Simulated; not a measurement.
Crystal: Sr3SnO.

```
Sn Sr O
1.0
     5.12000    0.00000    0.00000
     0.00000    5.12000    0.00000
     0.00000    0.00000    5.12000
Sn Sr O
1 3 1
Direct
  0.00000 0.00000 0.00000
  0.50000 0.50000 0.00000
  0.50000 0.00000 0.50000
  0.00000 0.50000 0.50000
  0.50000 0.50000 0.50000
```

```yaml
Program: an electronic-structure code
Task: single point
Functional: PBE
Potentials_or_basis: built-in PAW
Cutoff: "420 eV (not typed: the program's choice for these potentials)"
k_mesh: 5 × 5 × 5
Occupations: fermi-dirac, width 0.05 eV
Spin: no spin polarisation
```

On this cell: pressure 1.4 GPa; largest force zero by symmetry; band gap on the k mesh none (metal or under the smearing width).

The same run follows on a disturbed copy (atoms moved at random, drawn with an rms of 0.05 Å):

```
Sn Sr O
1.0
     5.12000    0.00000    0.00000
     0.00000    5.12000    0.00000
     0.00000    0.00000    5.12000
Sn Sr O
1 3 1
Direct
  0.99944 0.00305 0.98282
  0.50811 0.50571 0.99869
  0.50033 0.99340 0.49873
  0.00070 0.49662 0.50116
  0.50395 0.50522 0.50031
```

Task: What does the disturbed cell give?

Result: The energy (extrapolated to zero smearing) moves by +3.8 meV/atom; pressure 1.5 GPa; largest force 0.275 eV/Å; band gap on the k mesh none (metal or under the smearing width).

Forces in eV/Å, atoms in the order of the input:
```
Sn   0.045 -0.028  0.202
Sr  -0.102 -0.122 -0.002
Sr  -0.009  0.271 -0.049
Sr   0.096 -0.011 -0.079
O   -0.030 -0.109 -0.073
```

Stress tensor (GPa, compression positive):
```
 1.49 -0.01  0.00
-0.01  1.61 -0.04
 0.00 -0.04  1.50
```

Run times: of two timed runs behind this (PBE single point; inputs of 5 atoms), the shorter needed 1.6 s of wall time and the longer 19 s, on 2 threads of Arm Neoverse V1. Launch command: `dft run input.yaml --threads 2 --pin off --max-ram 5120MiB --backend cpu --events-out ev --progress --plain --runs-dir out`. The hosts were shared with other jobs. The program was a development build.
